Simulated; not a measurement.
# Pb (P6_3/mmc) in the unnamed code: further runs

The runs below take Pb through single point, equation of state, with HSE06.

Program: the unnamed code. These are calculated values, not measurements. Logs are shortened: lines on timing, memory, paths and dates and some standing lists are left out, and cuts for length are marked.

### Step 1. Starting point

Symmetry: P6_3/mmc, No. 194, hexagonal system. The conventional cell has a = 3.480 Å, b = 3.480 Å, c = 5.590 Å, α = 90.00°, β = 90.00°, γ = 120.00°. Pb (site symmetry -6m2) has 12 Pb at 3.44 to 3.48 Å as nearest neighbours.

This isn't the form of Pb at room conditions, which is fcc.

### Step 2. Single point, HSE06, 27.55 Å³/atom (volume scaled by 0.94)

Contents of input:

```
crystal:
  lattice:
    - [3.4089596583, 0.0, 0.0]
    - [-1.7044798292, 2.9522456646, 0.0]
    - [0.0, 0.0, 5.4758863477]
  atoms:
    - { symbol: Pb, position: [0.6666666667, 0.3333333333, 0.75] }
    - { symbol: Pb, position: [0.3333333333, 0.6666666667, 0.25] }
hamiltonian:
  xc: hse06
  pseudopotentials: { kind: paw }
kpoints:
  mp_grid: { grid: [6, 6, 4] }
scf:
  occupations: { method: fermi_dirac, width: 0.05 }
output:
  forces: true
  stress: true
  eigenvalues: true
  write_density: true
  write_potential: true
  elf: true
  volumetric_format: npy
```

Potentials or basis: unnamed-code PAW.

Standard output:

```text
Warning: output.stress: scf.convergence.dr2_threshold = 1e-7 eV (the SCF's general default) is looser than the 2e-10 eV advised for a printed stress (1e-10 eV for each atom of the cell: 2). What an SCF threshold leaves in a stress goes as its square root, and in the free energy as the threshold itself, and one threshold admits the most on a small cell: of the crystals measured, under no hybrid functional and no lock of the moments, on runs that ended without the residual-converged pass, on stresses that held no estimate of that error, the worst erred by over 100 MPa in a component at 1e-7 eV an atom and by under 5 at 1e-10. Set scf.convergence.dr2_threshold to 2e-10 eV or tighter. The threshold is an SCF's pass mark: one that does not reach it within its budget of iterations ends unconverged, or closes short of it on a stop that the run arms, and scf.convergence.dr2_threshold's page says what that costs each kind of run
Warning: output.stress: scf.exx.energy_threshold = 1e-6 eV is looser than the 2e-8 eV advised for a stress under a hybrid functional (1e-8 eV for each atom of the cell: 2). Every SCF of the exchange loop can meet its threshold on dr2 while the loop round them stops early: no threshold on dr2 bounds what that leaves in the stress. Set scf.exx.energy_threshold to 2e-8 eV or tighter. The threshold is the loop's pass mark: a loop that does not reach it within its budget of cycles ends unconverged, and scf.exx.energy_threshold's page has the law
GPUs: using 1 of 1 available (devices: 1).
Engine: dft, x86_64-unknown-linux-gnu
Pseudopotentials: kind: paw
Pseudopotential: Pb, paw, valence charge 14, recommended cutoff 420 eV (normal), Pb.paw
Functional definition: HSE06
  parameter a = 0.25
  parameter omega = 0.11/bohr
  exchange = pbe_x - a*pbe_x_sr(omega) + a*exact_x_sr(omega)
  correlation = pbe_c
device memory: the entry about to start is reckoned to put 0.6 GiB on a device that reports 53.5 GiB free (of which the cap on the GPU budget leaves the run 18.0 GiB)
GPU FFT provider: cuFFT
GPU libraries: cuBLAS 13.8.2, cuFFT 12.4.0, cuSOLVER 12.3.4
Crystal: 2 atoms, lattice volume = 55.110 Å³
Basis set: ecut = 420 eV, 1087 PW (Γ), exchange–correlation on 48×48×80 points (8 copies of the dense FFT grid, shifted against one another)
Bands: 18, of which v1, the nominal top of the filled ones, is band 14 counted from 1 (13 counted from 0)
Symmetry: 24 space group operations
Space group: P63/mmc (ITA 194), of the structure as read, at distance tolerance 3.8e-5 Å
k-points: 21 of 144
Non-local potential: Pb, projectors of the file, l = 0: 2, l = 1: 2, l = 2: 2, l = 3: 2
PAW form: soft (Blöchl's): semilocal exchange-correlation on the pseudo side does not see the compensation charge
PAW frozen core: Pb, regenerated for the run's functional, and the local potential with it (the file was generated under x = pbe(κ = 0.804, μ = 0.2195149727645171), c = pbe(β = 0.06672455060314922))
PAW one-centre angular grid: Pb, 590 points (default); XC on 64 Gauss nodes
Initial density: superposition of atomic densities (neutral atoms: chi_scale 0, normalization atom), corrected by the library's trained network
Initial wavefunctions: pseudopotential atomic-orbital guess
GPU buffer pool allocated for 23040 grid points (all kernels)
GPU transforms: local potential and band sums: pruned to the plane-wave sphere, on 24×24×40
Functional: x = pbe(κ = 0.804, μ = 0.2195149727645171), c = pbe(β = 0.06672455060314922), warm-up for x = pbe(κ = 0.804, μ = 0.2195149727645171) + 0.25 (exact − pbe) at short range (hse, ω = 0.20786987370883472 Å⁻¹), c = pbe(β = 0.06672455060314922); HSE06 as pw.x's `hse` composes it (authors' and Libxc's form: `xc: wpbeh`)
SCF iter   1: F=—  HF=-23812.525720 eV  |F-HF|=—  |Δ(HF+E_count)|=         —  Δρ=1.29e-3  dr2=1.05e-3  ethr=1.77e-3  ⟨swp⟩=6.0  Hψ=1553  notcnv=0
preconditioner: auto → Kerker (q_TF=auto, 2.437 Å⁻¹)  [metal: Δε(μ)=0.058 eV  Ē_g=17.203 eV  σ=0.050 eV  W_gap=0.28  n_scr=22 (ndim 8)  ℏωp=26.5 eV  f_vac=0.000  D(μ)=2.84/eV (n_scr^D=22)]
SCF iter   2: F=—  HF=-23812.526139 eV  |F-HF|=—  |Δ(HF+E_count)|=   4.18e-4  Δρ=8.41e-4  dr2=5.16e-4  ethr=3.76e-6  ⟨swp⟩=4.9  Hψ=1101  notcnv=0  defer=1
iter 3 solved again at ethr=7.87e-8 eV; its pass at ethr=1.84e-6 eV (dr2=2.20e-5 eV) is discarded
SCF iter   3: F=—  HF=-23812.526095 eV  |F-HF|=—  |Δ(HF+E_count)|=   4.40e-5  Δρ=1.48e-4  dr2=1.73e-5  ethr=7.87e-8  ⟨swp⟩=4.1  Hψ=1608  notcnv=0
eigensolver tolerance schedule: the retry pair's looser diagonalisation over-reported the residual by 0.27 of it (diagonalisation noise at 0.29 of the residual, at the tolerance the schedule requests for it); recorded, not acted on — ethr = c·dr2/N_el stays at c = 1.0e-1
SCF iter   4: F=—  HF=-23812.526095 eV  |F-HF|=—  |Δ(HF+E_count)|=   4.32e-7  Δρ=3.88e-5  dr2=9.52e-7  ethr=6.18e-8  ⟨swp⟩=2.5  Hψ=686  notcnv=0
SCF iter   5: F=—  HF=-23812.526096 eV  |F-HF|=—  |Δ(HF+E_count)|=   7.32e-7  Δρ=1.04e-5  dr2=6.14e-8  ethr=3.40e-9  ⟨swp⟩=4.0  Hψ=918  notcnv=0
SCF iter   6: F=—  HF=-23812.526096 eV  |F-HF|=—  |Δ(HF+E_count)|=   8.07e-9  Δρ=2.50e-6  dr2=3.11e-9  ethr=2.19e-10  ⟨swp⟩=3.7  Hψ=938  notcnv=0
SCF iter   7: F=-23812.526096 eV  HF=-23812.526096 eV  |F-HF|=7.28e-12  |Δ(HF+E_count)|=  6.80e-10  Δρ=8.23e-7  dr2=2.27e-10  ethr=1.11e-11  ⟨swp⟩=3.8  Hψ=992  notcnv=0
SCF 1 converged in 7 iterations: F = -23812.526096 eV  dr2 = 2.27e-10
device memory: the entry about to start is reckoned to put 1.1 GiB on a device that reports 53.4 GiB free (of which the cap on the GPU budget leaves the run 18.0 GiB)
GPU FFT provider: cuFFT
GPU libraries: cuBLAS 13.8.2, cuFFT 12.4.0, cuSOLVER 12.3.4
Initial density: handed on by an earlier stage of this run
Initial wavefunctions: those handed on with the density
GPU buffer pool allocated for 23040 grid points (all kernels)
GPU transforms: local potential and band sums: pruned to the plane-wave sphere, on 24×24×40
Functional: x = pbe(κ = 0.804, μ = 0.2195149727645171) + 0.25 (exact − pbe) at short range (hse, ω = 0.20786987370883472 Å⁻¹), c = pbe(β = 0.06672455060314922); HSE06 as pw.x's `hse` composes it (authors' and Libxc's form: `xc: wpbeh`)
Exchange kernel: α = 0.2500, screened, ω = 0.2079 Å⁻¹, Wigner–Seitz truncation, v(0) = 1045.5613 eV·Å³, q-mesh 6×6×4, nearest image of the exchange supercell L = 20.45 Å, pair-density grid 15×15×24, without the augmentation charges, whose exchange is taken in its separable form by FFT convolution over the k-point mesh (sized by the pseudopotential files, 20×20×40 at the most), smooth part of the exact exchange by density-matrix convolution in up to 2.69 GiB of GPU memory as planned if the GPU has room (build and FFT work areas not counted)
Frozen-core exchange: fock
iter 1 solved again at ethr=5.62e-5 eV; its pass at ethr=1.00e-1 eV (dr2=1.57e-2 eV) is discarded
SCF iter   1: F=—  HF=-23819.837939 eV  |F-HF|=—  |Δ(HF+E_count)|=         —  Δρ=6.98e-3  dr2=1.70e-2  ethr=5.62e-5  ⟨swp⟩=5.0  Hψ=2076  notcnv=0
preconditioner: auto → Kerker (q_TF=auto, 2.437 Å⁻¹)  [metal: Δε(μ)=0.049 eV  Ē_g=19.172 eV  σ=0.050 eV  W_gap=0.24  n_scr=22 (ndim 8)  ℏωp=26.5 eV  f_vac=0.000  D(μ)=2.68/eV (n_scr^D=22)]
SCF iter   2: F=—  HF=-23819.834967 eV  |F-HF|=—  |Δ(HF+E_count)|=   2.97e-3  Δρ=3.64e-3  dr2=5.82e-3  ethr=5.51e-5  ⟨swp⟩=2.0  Hψ=672  notcnv=0
SCF iter   3: F=—  HF=-23819.833392 eV  |F-HF|=—  |Δ(HF+E_count)|=   1.57e-3  Δρ=1.59e-4  dr2=3.70e-4  ethr=1.53e-5  ⟨swp⟩=3.4  Hψ=1024  notcnv=0
SCF iter   4: F=—  HF=-23819.837368 eV  |F-HF|=—  |Δ(HF+E_count)|=   3.98e-3  Δρ=8.49e-4  dr2=2.01e-4  ethr=5.32e-8  ⟨swp⟩=5.0  Hψ=1622  notcnv=0
SCF iter   5: F=—  HF=-23819.837326 eV  |F-HF|=—  |Δ(HF+E_count)|=   4.16e-5  Δρ=1.09e-4  dr2=1.43e-5  ethr=5.32e-8  ⟨swp⟩=3.9  Hψ=1011  notcnv=0
SCF iter   6: F=-23819.837392 eV  HF=-23819.837393 eV  |F-HF|=6.73e-7  |Δ(HF+E_count)|=   6.63e-5  Δρ=9.18e-5  dr2=3.02e-6  ethr=1.86e-8  ⟨swp⟩=4.3  Hψ=1093  notcnv=0
SCF 2 stopped early in 6 iterations: F = -23819.837392 eV  dr2 = 3.02e-6
hybrid outer 1: dexx = +4.389e-3 eV, tail = 1.69e-5 eV
GPU FFT provider: cuFFT
GPU libraries: cuBLAS 13.8.2, cuFFT 12.4.0, cuSOLVER 12.3.4
GPU buffer pool allocated for 23040 grid points (all kernels)
GPU transforms: local potential and band sums: pruned to the plane-wave sphere, on 24×24×40
Exchange kernel: α = 0.2500, screened, ω = 0.2079 Å⁻¹, Wigner–Seitz truncation, v(0) = 1045.5613 eV·Å³, q-mesh 6×6×4, nearest image of the exchange supercell L = 20.45 Å, pair-density grid 15×15×24, without the augmentation charges, whose exchange is taken in its separable form by FFT convolution over the k-point mesh (sized by the pseudopotential files, 20×20×40 at the most), smooth part of the exact exchange by density-matrix convolution in up to 2.69 GiB of GPU memory as planned if the GPU has room (build and FFT work areas not counted)
Frozen-core exchange: fock
SCF iter   1: F=—  HF=-23819.837293 eV  |F-HF|=—  |Δ(HF+E_count)|=         —  Δρ=2.16e-5  dr2=2.93e-7  ethr=3.02e-7  ⟨swp⟩=4.7  Hψ=906  notcnv=0
preconditioner: auto → Kerker (q_TF=auto, 2.437 Å⁻¹)  [metal: Δε(μ)=0.045 eV  Ē_g=19.109 eV  σ=0.050 eV  W_gap=0.22  n_scr=22 (ndim 8)  ℏωp=26.5 eV  f_vac=0.000  D(μ)=2.68/eV (n_scr^D=22)]
SCF iter   2: F=—  HF=-23819.837293 eV  |F-HF|=—  |Δ(HF+E_count)|=   2.89e-7  Δρ=9.64e-6  dr2=4.97e-8  ethr=9.33e-10  ⟨swp⟩=4.4  Hψ=1160  notcnv=0
SCF iter   3: F=-23819.837293 eV  HF=-23819.837293 eV  |F-HF|=8.51e-10  |Δ(HF+E_count)|=   1.72e-7  Δρ=3.61e-6  dr2=4.92e-9  ethr=6.10e-11  ⟨swp⟩=4.9  Hψ=1170  notcnv=0
SCF 3 converged in 3 iterations: F = -23819.837293 eV  dr2 = 4.92e-9
  Residual-converged pass: ⟨swp⟩=3.0  Hψ=754  notcnv=0  max |occ|·‖R‖ = 2.4e-6 eV (tolerance 2.4e-6 eV)  dr2=4.92e-9  dr2_onsite=8.76e-10  max |Δocc| = 3.5e-12
hybrid outer 2: dexx = +1.910e-7 eV, tail = 1.45e-8 eV, Δε = 2.85e-3 eV (about 1.30e-4 eV left of the loop's levels)
hybrid SCF converged: 2 outer / 9 inner (+7 warm-up), last move |dexx| = 1.91e-7 eV, tail = 1.45e-8 eV
Stability not checked: this state was not tested for a lower state beside it, because the functional holds exact exchange (a hybrid, or Hartree-Fock), whose exchange loop this test does not read (fock_operator; see scf.lower_state_search)
Free energy (F): -23819.837293 eV
Frozen-core exchange: fock
Harris-Foulkes:  -23819.837293 eV  (|F-HF|=8.51e-10)
Internal energy: -23819.816961 eV  (E = F + TS)
E sigma→0 (E₀):  -23819.827127 eV
Entropy (-TS):   -0.020332 eV (-10.166 meV/atom)
Fermi energy:    12.332902 eV
--- Per-component energies (eV) ---
  E_band       = -80.447100
  E_kinetic    = 580.422095
  E_local      = -1902.460284  (includes V_loc(G=0)·N_el)
  E_nonlocal   = 699.263666
  E_hartree    = 765.820184
  E_xc         = -352.177053
  E_vxc        = -212.822462  (∫ρ·V_xc dr)
  E_exx        = -62.797250  (= α·E_x^exact, valence–valence)
  E_paw        = -20849.912703  (= ΣΔE_a)
  E_vpaw       = -650.897117  (= ΣTr[D̂ρ^β])
  E_aug_tail   = 0.000097  (compensation charges beyond the density's cutoff)
  E_ewald      = -2698.637536
  E_core_change = 0.661823  (= ΣΔE_core)
  E_smearing   = -0.020332  (= −TS)
  E_closure    = 0.000000  (closes the sum)
  Σ components = -23819.837293   (vs F -23819.837293, Δ=-3.64e-12)
--- Forces (eV/Å), atoms counted from 1 ---
  atom   1  Pb    -0.00000000     0.00000000     0.00000000
  atom   2  Pb     0.00000000     0.00000000    -0.00000000
  max |Σ_I F_I| component: 6.48e-17 eV/Å
--- Stress (GPa, compression-positive) ---
        6.922924       0.000000       0.000000
        0.000000       6.922924       0.000000
        0.000000       0.000000       5.444388
  P = ⅓ Tr σ = 6.4301 GPa (64.301 kbar)
--- Band table (eV; the first three rows and the last of 21) ---
  k-point 0: bands = ["-6.8188", "-6.7400", "-6.7260", "-6.7260", "-6.6933", "-6.6933", "-6.6393", "-6.6393", "-6.3964", "-6.3964", "-1.4763", "3.5223", "7.0937", "18.9097", "18.9097", "21.0915", "21.0915", "21.9002"]
  k-point 1: bands = ["-6.8017", "-6.7511", "-6.7511", "-6.7449", "-6.7141", "-6.7141", "-6.5737", "-6.5737", "-6.4159", "-6.4159", "-1.0960", "1.9261", "9.4938", "18.3929", "19.2029", "19.2029", "20.7717", "20.7717"]
  k-point 2: bands = ["-6.7672", "-6.7672", "-6.7484", "-6.7484", "-6.7484", "-6.7484", "-6.4791", "-6.4791", "-6.4791", "-6.4791", "0.0572", "0.0572", "13.6819", "13.6819", "19.9634", "19.9634", "19.9634", "19.9634"]
  k-point 20: bands = ["-6.8131", "-6.8131", "-6.6555", "-6.6555", "-6.5808", "-6.5808", "-6.5677", "-6.5677", "-6.3862", "-6.3862", "4.7646", "4.7646", "9.1257", "9.1257", "10.4203", "10.4203", "18.5095", "18.5095"]
```

Run time: 21 s. Hardware: 1 × NVIDIA H100 80GB HBM3 with 2 threads of AMD EPYC 7R13 (Zen 3), shared host; peak memory 2 GiB.

Results:

- Free energy: -23819.8373 eV
- Pressure: 6.4 GPa
- Band gap on the k mesh: none (metal or under the smearing width)

Caveat: the PAW data sets come from PBE, with cores solved anew for the run's functional, which leaves a small shift of forces and pressure; the thresholds are loose for stress.

### Step 3. Single point, HSE06, 28.14 Å³/atom (volume scaled by 0.96)

input: that of step 2 with these lines changed.

```diff
@@ -2,5 +2,5 @@
   lattice:
-    - [3.4089596583, 0.0, 0.0]
-    - [-1.7044798292, 2.9522456646, 0.0]
-    - [0.0, 0.0, 5.4758863477]
+    - [3.4329672075, 0.0, 0.0]
+    - [-1.7164836037, 2.9730368121, 0.0]
+    - [0.0, 0.0, 5.5144501982]
   atoms:
@@ -19,5 +19 @@
   eigenvalues: true
-  write_density: true
-  write_potential: true
-  elf: true
-  volumetric_format: npy
```

Potentials or basis: unnamed-code PAW.

Run time: 24 s. Hardware: 1 × NVIDIA H100 80GB HBM3 with 2 threads of AMD EPYC 7R13 (Zen 3), shared host; peak memory 2.2 GiB.

Results (log left out):

```
Free energy            : -23819.8799 eV
Pressure               : 5.2 GPa
Band gap on the k mesh : none (metal or under the smearing width)
```

Caveat: the PAW data sets come from PBE, with cores solved anew for the run's functional, which leaves a small shift of forces and pressure; the thresholds are loose for stress.

### Step 4. Single point, HSE06, 28.73 Å³/atom (volume scaled by 0.98)

input: that of step 3 with these lines changed.

```diff
@@ -2,5 +2,5 @@
   lattice:
-    - [3.4329672075, 0.0, 0.0]
-    - [-1.7164836037, 2.9730368121, 0.0]
-    - [0.0, 0.0, 5.5144501982]
+    - [3.4566435916, 0.0, 0.0]
+    - [-1.7283217958, 2.9935411621, 0.0]
+    - [0.0, 0.0, 5.552482091]
   atoms:
```

Wall time 20 s (1 × NVIDIA H100 80GB HBM3 with 2 threads of AMD EPYC 7R13 (Zen 3), shared host); peak memory 2.1 GiB.

It converged, with:

```
Free energy            : -23819.9140 eV
Pressure               : 4.1 GPa
Band gap on the k mesh : none (metal or under the smearing width)
```

Caveat: the PAW data sets come from PBE, with cores solved anew for the run's functional, which leaves a small shift of forces and pressure; the thresholds are loose for stress.

### Step 5. Single point, HSE06, 29.31 Å³/atom

input: that of step 4 with these lines changed.

```diff
@@ -2,5 +2,5 @@
   lattice:
-    - [3.4566435916, 0.0, 0.0]
-    - [-1.7283217958, 2.9935411621, 0.0]
-    - [0.0, 0.0, 5.552482091]
+    - [3.48, 0.0, 0.0]
+    - [-1.74, 3.0137684052, 0.0]
+    - [0.0, 0.0, 5.59]
   atoms:
```

Run time: 24 s. Hardware: 1 × NVIDIA H100 80GB HBM3 with 2 threads of AMD EPYC 7R13 (Zen 3), shared host; peak memory 2.1 GiB.

The run converged. Its results:

* Free energy: -23819.9401 eV
* Pressure: 3.0 GPa
* Band gap on the k mesh: none (metal or under the smearing width)

Caveat: the PAW data sets come from PBE, with cores solved anew for the run's functional, which leaves a small shift of forces and pressure; the thresholds are loose for stress.

### Step 6. Single point, HSE06, 29.90 Å³/atom (volume scaled by 1.02)

input: that of step 5 with these lines changed.

```diff
@@ -2,5 +2,5 @@
   lattice:
-    - [3.48, 0.0, 0.0]
-    - [-1.74, 3.0137684052, 0.0]
-    - [0.0, 0.0, 5.59]
+    - [3.5030470293, 0.0, 0.0]
+    - [-1.7515235146, 3.033727718, 0.0]
+    - [0.0, 0.0, 5.6270209464]
   atoms:
```

Potentials or basis: unnamed-code PAW.

Wall time 17 s (1 × NVIDIA H100 80GB HBM3 with 2 threads of AMD EPYC 7R13 (Zen 3), shared host); peak memory 2.2 GiB.

It converged, with:

- Free energy: -23819.9585 eV
- Pressure: 2.0 GPa
- Band gap on the k mesh: none (metal or under the smearing width)

Caveat: the PAW data sets come from PBE, with cores solved anew for the run's functional, which leaves a small shift of forces and pressure; the thresholds are loose for stress.

### Step 7. Single point, HSE06, 30.49 Å³/atom (volume scaled by 1.04)

input: that of step 6 with these lines changed.

```diff
@@ -2,5 +2,5 @@
   lattice:
-    - [3.5030470293, 0.0, 0.0]
-    - [-1.7515235146, 3.033727718, 0.0]
-    - [0.0, 0.0, 5.6270209464]
+    - [3.5257947253, 0.0, 0.0]
+    - [-1.7628973626, 3.0534278007, 0.0]
+    - [0.0, 0.0, 5.6635610674]
   atoms:
```

Wall time 23 s (1 × NVIDIA H100 80GB HBM3 with 2 threads of AMD EPYC 7R13 (Zen 3), shared host); peak memory 2.2 GiB.

The run converged. Its results:

```yaml
Free_energy: -23819.9694 eV
Pressure: 1.0 GPa
Band_gap_on_the_k_mesh: none (metal or under the smearing width)
```

Caveat: the PAW data sets come from PBE, with cores solved anew for the run's functional, which leaves a small shift of forces and pressure; the thresholds are loose for stress.

### Step 8. Single point, HSE06, 31.07 Å³/atom (volume scaled by 1.06)

input: that of step 7 with these lines changed.

```diff
@@ -2,5 +2,5 @@
   lattice:
-    - [3.5257947253, 0.0, 0.0]
-    - [-1.7628973626, 3.0534278007, 0.0]
-    - [0.0, 0.0, 5.6635610674]
+    - [3.548252622, 0.0, 0.0]
+    - [-1.774126311, 3.0728769098, 0.0]
+    - [0.0, 0.0, 5.6996356773]
   atoms:
```

It took 21 s on 1 × NVIDIA H100 80GB HBM3 with 2 threads of AMD EPYC 7R13 (Zen 3), shared host; peak memory 2.1 GiB.

The run converged. Its results:

- Free energy: -23819.9735 eV
- Pressure: 0.1 GPa
- Band gap on the k mesh: none (metal or under the smearing width)

Caveat: the PAW data sets come from PBE, with cores solved anew for the run's functional, which leaves a small shift of forces and pressure; the thresholds are loose for stress.

### Step 9. Equation of state, HSE06

Potentials or basis: unnamed-code PAW.

No new run: the results of the series are fitted here.

Results:

```
Equilibrium volume                        : 31.14 Å³/atom (rough: see the caveat)
Bulk modulus at fixed shape and positions : 48 GPa (rough)
```

Energy against volume, from the lowest point:
| volume (Å³/atom) | energy (meV/atom) |
| --- | --- |
| 27.555 | 68.12 |
| 28.141 | 46.81 |
| 28.727 | 29.75 |
| 29.314 | 16.71 |
| 29.900 | 7.54 |
| 30.486 | 2.06 |
| 31.073 | 0.00 |

Caveat: the fit is doubtful: noisy points or a state that changes with volume; the minimum lies near or beyond the end of the volumes run; the cell was scaled at fixed shape and fractional positions, which overstates the stiffness of a crystal with free parameters, most of all of layers and chains; the PAW data sets were made with another functional, which shifts forces and pressure a little.
